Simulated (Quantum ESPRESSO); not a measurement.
**BiClO under changes of volume**

One of the cells (18.491 Å³/atom); the others are scaled copies at fixed shape and fractional positions:

```
Bi Cl O
1.0
     3.88551    0.00000    0.00000
     0.00000    3.88551    0.00000
     0.00000    0.00000    7.34890
Bi Cl O
2 2 2
Direct
  0.00000 0.50000 0.67096
  0.50000 0.00000 0.32904
  0.50000 0.00000 0.85280
  0.00000 0.50000 0.14720
  0.50000 0.50000 0.50000
  0.00000 0.00000 0.50000
```

```yaml
Program: Quantum ESPRESSO 7.5
Functional: PBEsol
Potentials_or_basis: PseudoDojo 0.4.1 SR PBEsol standard
Cutoff: 1143 eV
Density_cutoff: 4572 eV
k_mesh: 7 × 7 × 4
Occupations: fermi-dirac, width 0.05 eV
Spin: no spin polarisation
```

| volume (Å³/atom) | energy over the lowest point (meV/atom) | pressure (GPa) | gap on the mesh (eV) |
| --- | --- | --- | --- |
| 17.382 | 25.43 | 7.5 | 2.52 |
| 17.752 | ? | ? | ? |
| 18.121 | 3.03 | 2.4 | 2.52 |
| 18.491 | 0.00 | 0.2 | 2.51 |
| 18.861 | 1.67 | -1.7 | 2.51 |
| 19.231 | 7.53 | -3.4 | 2.49 |
| 19.601 | 17.17 | -4.9 | 2.48 |

**Question.** What does the run at 17.752 Å³/atom give?

**Answer.** Energy over the lowest point 11.30 meV/atom; pressure 4.8 GPa; gap on the mesh 2.52 eV.

Worked out: A Birch-Murnaghan fit of order 3 (a polynomial in V^(-2/3)) to the other rows has its minimum at 18.54 Å³/atom with B0 = V·E''(V) = 100 GPa and B' = 4.6 at fixed shape and positions, which overstates the stiffness. It gives 11.29 meV/atom at 17.752 Å³/atom, against the run's 11.30, and -dE/dV = 4.8 GPa, against 4.8. A parabola through the other rows of the gap, of slope -0.0258 eV per unit of ln V there, gives 2.52 eV, against the run's 2.52.

Energies are extrapolated to zero smearing.

Caveats: spin-orbit coupling is left out, which as a rule narrows the gap of such compounds by several tenths of an eV; an odd mesh through Γ misses points on the zone boundary, where band edges often lie.

Run times: 7 timed runs behind this (PBEsol single point; inputs of 6 atoms) took 85 s to 1.7 min of wall time each (median 98 s), on 2 MPI ranks of Arm Neoverse V2. Launch command: `OMP_NUM_THREADS=1 mpirun -n 2 pw.x -nk 2 -in pw.in > pw.out`. The hosts were shared with other jobs, which can slow a run.
